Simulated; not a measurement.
(001) slab cut from the bulk of TiSi, Cmmm (No. 65); the slab's formula is TiSi:

```yaml
crystal:
  lattice:
    - [3.62967, 0.00000, 0.00000]
    - [0.00000, 7.62773, 0.00000]
    - [0.00000, 0.00000, 27.67116]
  atoms:
    - { symbol: Si, position: [0.00000, 0.25000, 0.27104] }
    - { symbol: Si, position: [0.00000, 0.75000, 0.27104] }
    - { symbol: Ti, position: [0.00000, 0.50000, 0.34736] }
    - { symbol: Ti, position: [0.00000, 0.00000, 0.34736] }
    - { symbol: Si, position: [0.50000, 0.75000, 0.34736] }
    - { symbol: Si, position: [0.50000, 0.25000, 0.34736] }
    - { symbol: Ti, position: [0.50000, 0.50000, 0.42368] }
    - { symbol: Ti, position: [0.50000, 0.00000, 0.42368] }
    - { symbol: Si, position: [0.00000, 0.25000, 0.42368] }
    - { symbol: Si, position: [0.00000, 0.75000, 0.42368] }
    - { symbol: Ti, position: [0.00000, 0.50000, 0.50000] }
    - { symbol: Ti, position: [0.00000, 0.00000, 0.50000] }
    - { symbol: Si, position: [0.50000, 0.75000, 0.50000] }
    - { symbol: Si, position: [0.50000, 0.25000, 0.50000] }
    - { symbol: Ti, position: [0.50000, 0.50000, 0.57632] }
    - { symbol: Ti, position: [0.50000, 0.00000, 0.57632] }
    - { symbol: Si, position: [0.00000, 0.25000, 0.57632] }
    - { symbol: Si, position: [0.00000, 0.75000, 0.57632] }
    - { symbol: Ti, position: [0.00000, 0.50000, 0.65264] }
    - { symbol: Ti, position: [0.00000, 0.00000, 0.65264] }
    - { symbol: Si, position: [0.50000, 0.75000, 0.65264] }
    - { symbol: Si, position: [0.50000, 0.25000, 0.65264] }
    - { symbol: Ti, position: [0.50000, 0.50000, 0.72896] }
    - { symbol: Ti, position: [0.50000, 0.00000, 0.72896] }
```

Computed with an electronic-structure code, DFT PBE, scalar-relativistic, plane waves, PAW. Cutoff 420 eV; k points 10×5×1 on the computed 24-atom cell (Γ-centred); Gaussian smearing, width 0.10 eV; no spin polarisation. A dipole correction removes the field between periodic images along c.

(1) What forces act on the atoms?

## Answers

(1)
| atom | Fx (eV/Å) | Fy (eV/Å) | Fz (eV/Å) |
| --- | --- | --- | --- |
| Si1 | 0.000 | 0.000 | 1.948 |
| Si2 | 0.000 | 0.000 | 1.948 |
| Ti3 | 0.000 | 0.000 | -1.362 |
| Ti4 | 0.000 | 0.000 | -1.362 |
| Si5 | 0.000 | 0.000 | -0.389 |
| Si6 | 0.000 | 0.000 | -0.389 |
| Ti7 | 0.000 | 0.000 | -0.373 |
| Ti8 | 0.000 | 0.000 | -0.373 |
| Si9 | 0.000 | 0.000 | 0.127 |
| Si10 | 0.000 | 0.000 | 0.127 |
| Ti11 | 0.000 | 0.000 | 0.004 |
| Ti12 | 0.000 | 0.000 | 0.004 |
| Si13 | 0.000 | 0.000 | 0.052 |
| Si14 | 0.000 | 0.000 | 0.052 |
| Ti15 | 0.000 | 0.000 | 0.045 |
| Ti16 | 0.000 | 0.000 | 0.045 |
| Si17 | 0.000 | 0.000 | 0.092 |
| Si18 | 0.000 | 0.000 | 0.092 |
| Ti19 | 0.000 | 0.000 | 0.558 |
| Ti20 | 0.000 | 0.000 | 0.558 |
| Si21 | 0.000 | 0.000 | 0.498 |
| Si22 | 0.000 | 0.000 | 0.498 |
| Ti23 | 0.000 | 0.000 | -1.202 |
| Ti24 | 0.000 | 0.000 | -1.202 |

Cost: 1 run of about 4.7 core-minutes, on Arm Neoverse V2 (shared hosts).